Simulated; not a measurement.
**SnSeS: the effect of functional**

The system is SnSeS.

```
Sn Se S
1.0
     3.70938    0.00000    0.00000
    -1.85469    3.21242    0.00000
     0.00000    0.00000    6.27801
Sn Se S
1 1 1
Cartesian
  0.0000 2.1416 0.0480
  0.0000 0.0000 4.7569
  1.8547 1.0708 1.4731
```

The cell comes from a database or a generator and needn't be the stable form of this composition.

The cell isn't the ideal one: volume scaled by 0.96.

Alike in all runs:

- Program: an electronic-structure code
- Task: single point
- Potentials or basis: built-in PAW
- k mesh: 8 × 8 × 4
- Occupations: fermi-dirac, width 0.05 eV
- Spin: no spin polarisation

**Question.** One run gave: gap on the mesh 0.92 eV; pressure 0.5 GPa; largest force 0.32 eV/Å. Which functional did it use?
A. r2SCAN
B. PBEsol
C. LDA

**Answer.** C.

```tsv
functional	cutoff	gap on the mesh (eV)	pressure (GPa)	largest force (eV/Å)
LDA	420 eV (not typed: the program's choice for these potentials)	0.92	0.5	0.32
PBEsol	420 eV (not typed: the program's choice for these potentials)	1.00	2.2	0.46
r2SCAN	500 eV (not typed: the program's choice for these potentials)	1.38	3.1	0.41
```

Caveats: spin-orbit coupling is left out, which moves the levels of the heavy elements; the PAW data sets come from PBE, with cores solved anew for the run's functional, which leaves a small shift of forces and pressure; this functional lacks dispersion, which binds the layers, so the pressure and a relaxed spacing across them are unreliable (some runs).

A k mesh can miss the band edges.

Wall times with 3 atoms in the input: LDA single point, 3.4 s; PBEsol single point, 3.4 s; r2SCAN single point, 8.4 s. They ran on one thread of Intel Xeon at 2.3 GHz. Launch command: `dft run input.yaml --threads 1 --pin off --max-ram 3584MiB --backend cpu --events-out ev --progress --plain --runs-dir out`. The times give a sense of scale, and aren't a controlled comparison. The hosts were shared, so the times are rough. The program was a development build.
